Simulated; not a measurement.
Clean, relaxed (110) surface of Cu, space group Fm-3m (No. 225) (top face towards +c; atoms held fixed, by place in the list: 1, 2, 3):

```
Cu
1.0
     2.51968    0.00000    0.00000
     0.00000    3.56337    0.00000
     0.00000    0.00000   23.29921
Cu
6
Cartesian
  1.2598 1.7817 8.5000
  0.0000 0.0000 9.7598
  1.2598 1.7817 11.0197
  0.0000 0.0000 12.2644
  1.2598 1.7817 13.5797
  0.0000 0.0000 14.7051
```

These are results of DFT PBEsol, scalar-relativistic, plane waves, PAW, not measurements. Settings: cutoff 420 eV, Γ-centred mesh 11×8×1 on the computed 6-atom cell, Gaussian smearing of 0.10 eV; no spin polarisation. The cell repeats along c with a dipole correction in the vacuum.

O (atom) is adsorbed on the top face, one adsorbate per 9.0 Å², and relaxed from 3 starting sites (fractions of a and b). The adsorption energy is E(slab + adsorbate) − E(slab) − E(free adsorbate, spin-polarised where open-shell). Heights count from the highest slab atom after relaxation. Δφ is the top face's. Δp counts per cell along +c. Bonded neighbours lie within 1.25 times the sum of covalent radii (1.35 for H) and, on that scale, within 12 % of the closest. With the adsorbate the cell is lengthened along c to keep the vacuum.

```
                           start ends at E_ads (eV) height (Å) shortest contact  Δφ (eV)  Δp (e·Å)
        top (Cu) at (0.00, 0.00) (0.00, 0.00), 1 bonded neighbour (Cu)       -2.62        1.69       O–Cu 1.69 Å    +4.34    -0.217
  bridge (Cu-Cu) at (0.00, 0.50) (0.00, 0.50), 2 bonded neighbours (Cu)       -4.78        0.15       O–Cu 1.79 Å    +0.51    -0.026
hollow (over Cu) at (0.50, 0.50) (0.50, 0.50), 1 bonded neighbour (Cu)       -4.46        0.18       O–Cu 1.88 Å    +0.80    -0.043
```

Among the sites tried, the lowest end comes from the bridge (Cu-Cu) at (0.00, 0.50) start; other sites may lie lower.

Each end is the local minimum or symmetric point that its start leads to. The slab is only 6.3 Å thick, so the energies aren't converged with thickness.

Spin polarisation was left out, and a magnetic state may lie lower.

Cost: 4 runs of about 33 core-minutes in all, on Intel Xeon Platinum 8259CL (Skylake/Cascade Lake) (shared hosts).